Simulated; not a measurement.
Working through a breakdown of dispersion, smearing and cutoff terms of NaCN, space group Imm2

With the program, Python API.

Run as a notebook:

```python
import dft
```

```python
system = (
    dft.Lattice.from_parameters(4.134828, 4.134828, 4.134828, alpha=127.0658, beta=94.55705, gamma=108.53092)
    .atom("Na", (0.011418, 0.011418, 0.0))
    .atom("C", (0.616131, 0.116131, 0.5))
    .atom("N", (0.372451, 0.872451, 0.5))
)
```

```python
system.resolved().sites[-1]
```

    Site(symbol='N', position=(0.372451, 0.872451, 0.5), moment=None, axis=None, held=None, saved=None)

```python
model = (
    system.calculation()
    .kpoints(density=1.9)
    .occupations(dft.OccupationsMethod.FIXED)
    .scf(max_iterations=150, algorithm="density_mixing")
)
with_term = model.functional("pbe", dispersion="d3bjatm").basis(420).cutoff_correction(670).run().report
without = model.functional("pbe").basis(420).run().report
finer = model.functional("pbe").basis(670).run().report
removed = dft.free_energy_without(with_term, dft.EnergyTerm.DISPERSION)
print(f"dispersion term            {with_term['components']['e_disp']:.5f} eV")
print(f"F less dispersion          {removed:.5f} eV, run without it {without['free_energy_ev']:.5f} eV")
print(f"F less smearing term       {dft.free_energy_without(without, dft.EnergyTerm.SMEARING):.5f} eV")
print(f"estimated gain to 670 eV   {with_term['cutoff_correction']['energy_ev']:.5f} eV, found {finer['free_energy_ev'] - without['free_energy_ev']:.5f} eV")
```

    dispersion term            -0.35162 eV
    F less dispersion          -2121.89142 eV, run without it -2121.89142 eV
    F less smearing term       -2121.89142 eV
    estimated gain to 670 eV   -0.00921 eV, found -0.00932 eV

These settings explore the input space; cutoff and mesh may be short of convergence. This cell is a computed structure, which may not be the phase found in nature. The whole script took 6.2 s on 1 thread of Arm Neoverse V1, with other jobs on the host, peak memory 0.4 GiB.

(Lines on the test bed's own set-up are left out of the output.)
